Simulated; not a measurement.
**YAs under changes of volume**

One of the cells (24.515 Å³/atom); the others are scaled copies at fixed shape and fractional positions:

```xyz
2
Lattice="0.0000 2.9050 2.9050 2.9050 0.0000 2.9050 2.9050 2.9050 0.0000" Properties=species:S:1:pos:R:3 pbc="T T T"
Y     2.9050    2.9050    2.9050
As    0.0000    0.0000    0.0000
```

* Program: an electronic-structure code
* Functional: PBE
* Potentials or basis: all-electron LAPW, scalar-relativistic
* Cutoff: 213 eV (chosen from the basis error)
* Basis error allowed: 0.0005 eV/atom
* k mesh: 8 × 8 × 8
* Occupations: fermi-dirac, width 0.05 eV
* Spin: no spin polarisation

| volume (Å³/atom) | energy over the lowest point (meV/atom) | pressure (GPa) |
| --- | --- | --- |
| 23.044 | 29.33 | 6.1 |
| 23.535 | 13.82 | 4.1 |
| 24.025 | 4.24 | 2.2 |
| 24.515 | 0.00 | 0.6 |
| 25.006 | 0.58 | -0.9 |
| 25.496 | ? | ? |
| 25.986 | 14.30 | -3.5 |

Question: What does the run at 25.496 Å³/atom give?

Answer: Energy over the lowest point 5.48 meV/atom; pressure -2.3 GPa.

Worked out: A Birch-Murnaghan fit of order 3 (a polynomial in V^(-2/3)) to the other rows has its minimum at 24.70 Å³/atom with B0 = V·E''(V) = 76 GPa and B' = 4.2. It gives 5.48 meV/atom at 25.496 Å³/atom, against the run's 5.48, and -dE/dV = -2.3 GPa, against -2.3.

Energies are extrapolated to zero smearing.

The runs don't all hold the same shells in valence.

Cost: 7 timed runs behind this (PBE single point; inputs of 2 atoms) took 6.8 to 8.7 s of wall time each (median 7.6 s), on one thread of Intel Xeon Platinum 8488C (Sapphire Rapids). Launch command: `dft run input.yaml --threads 1 --pin off --max-ram 3072MiB --backend cpu --events-out ev --progress --plain --runs-dir out`. The hosts were shared, and the program was a development build.
